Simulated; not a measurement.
**Calculated ⁶³Cu NMR of the central transition for Cu3Ag3P2S8**

Cell: a computed structure from the Materials Project (it need not be an observed phase), taken as it stands.

```
Cu Ag P S
1.0
     6.26055    0.00000    0.00000
     0.05278    6.35102    0.00000
     0.04703    0.06125    7.69905
Cu Ag P S
3 3 2 8
Direct
  0.50513 0.68050 0.74971
  0.50383 0.69855 0.25137
  0.01440 0.32846 0.74987
  0.02138 0.31251 0.24471
  0.01338 0.84040 0.50425
  0.49802 0.13677 0.99550
  0.50683 0.18751 0.50546
  0.99334 0.81433 0.99578
  0.41314 0.87170 0.50341
  0.90316 0.12504 0.97933
  0.83243 0.20313 0.51839
  0.32500 0.77450 0.99938
  0.87072 0.65743 0.78230
  0.86680 0.68687 0.21972
  0.37499 0.34072 0.71972
  0.41344 0.34158 0.28111
```

Atoms are numbered from 1 in the order listed; like atoms form one site, named after its first atom.

All values are calculated (DFT, PBE, plane waves and PAW (field gradients read without the response of the frozen cores, which leaves them typically 4 to 6 % off), scalar-relativistic, 420 eV cutoff, Γ-centred 5×5×4 k-points, Fermi–Dirac smearing 0.02 eV), not measured.

⁶³Cu has I = 3/2 and Q = -220.0 mb (Pyykkö 2018); at 28.2 T its Larmor frequency is ν₀ = 318.7 MHz. Only the quadrupole interaction is simulated: positions count from each site's isotropic chemical shift, and J coupling is left out, as are shift anisotropy and dipolar coupling, which fast spinning averages.

Problem. Give C_Q, η, the quadrupolar product P_Q = |C_Q|(1 + η²/3)^½, the second-order isotropic shift and the breadth of the pattern (fast magic-angle spinning) for each Cu site.

Solution. 

```
site         first shell  C_Q (MHz)     η  P_Q (MHz)  δ_QIS (ppm)  breadth (kHz)
 Cu1  4 S at 2.30–2.33 Å      -10.1  0.97       11.5        -32.8           23.0
 Cu2  4 S at 2.28–2.35 Å      -10.2  0.75       11.1        -30.2           22.0
 Cu3  4 S at 2.27–2.29 Å      -12.2  0.89       13.7        -46.4           33.1
```

δ_QIS = −(ν_Q²/30ν₀²)[I(I+1) − 3/4](1 + η²/3) × 10⁶ ppm with ν_Q = 3|C_Q|/[2I(2I−1)]; it falls as 1/B₀² in ppm, and the breadth as 1/B₀ in kHz.

The broadest static pattern spans 110 kHz. The table holds for spinning faster than that; slower spinning leaves sidebands.

The largest force is 0.3 eV/Å, so the atoms aren't at the calculated equilibrium and relaxing them would move these values.

Cost: the run behind this (16 atoms in its input) took 2.8 min of wall time on one thread of Intel Xeon 6975P-C (Granite Rapids), with a peak memory of 1.3 GiB. Launch command: `dft run input.yaml --threads 1 --pin off --max-ram 3072MiB --backend cpu --events-out ev --progress --plain --runs-dir out`. The host was shared, so the time is rough. The program was a development build.
